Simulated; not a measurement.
Crystal: GdMg.

```
Gd Mg
1.0
     3.82400    0.00000    0.00000
     0.00000    3.82400    0.00000
     0.00000    0.00000    3.82400
Gd Mg
1 1
Direct
  0.00000 0.00000 0.00000
  0.50000 0.50000 0.50000
```

Alike in all runs: program unnamed; functional PBE; potentials or basis built-in PAW; cutoff 420 eV (not typed: the program's choice for these potentials); k mesh 6 × 6 × 6; occupations fermi-dirac, width 0.05 eV.

Starts and where they ended:

| start | free energy over the lowest (meV/atom) | net moment (μB) | site or absolute moments (μB) | gap |
| --- | --- | --- | --- | --- |
| collinear spin, ferromagnetic start of up to 5.2 μB; fixed moment 5.2 | 331.6 | 5.20 | Gd +6.29; Mg -0.29 | - |
| collinear spin, ferromagnetic start of up to 3.5 μB; fixed moment 3.5 | 1238.9 | 3.50 | Gd +5.73; Mg -0.65 | - |
| collinear spin, ferromagnetic start of up to 8.8 μB; fixed moment 8.8 | 146.1 | 8.80 | Gd +7.66; Mg +0.22 | - |
| collinear spin, program default start; fixed moment 0 | 3663.0 | 0.00 | - | - |
| collinear spin, ferromagnetic start of up to 10.5 μB; fixed moment 10.5 | 918.9 | 10.50 | Gd +8.20; Mg +0.61 | - |
| collinear spin, ferromagnetic start of up to 1.8 μB; fixed moment 1.8 | 2365.3 | 1.80 | Gd +3.65; Mg -0.51 | - |
| collinear spin, ferromagnetic start of up to 14 μB; fixed moment 14 | 12912.4 | 14.00 | Gd +10.35; Mg +1.10 | - |
| collinear spin, ferromagnetic start of up to 7 μB; fixed moment 7 | 0.0 | 7.00 | Gd +6.97; Mg -0.04 | - |

All polarised runs hold their moment fixed, so the table maps the energy against it. A still lower state may exist.

Caveats: spin-orbit coupling is left out, which moves the levels of the heavy elements; the total moment is fixed, so each spin has its own Fermi level; without U or exact exchange the f levels are misplaced, which can close gaps and shift moments and volumes.

Time and hardware: 8 timed runs behind this (PBE single point; inputs of 2 atoms) needed 3.5 to 7.6 s of wall time each (median 4.9 s), on 2 threads of Arm Neoverse N1. Launch command: `dft run input.yaml --threads 2 --pin off --max-ram 5632MiB --backend cpu --events-out ev --progress --plain --runs-dir out`. The hosts were shared with other jobs. The program was a development build.
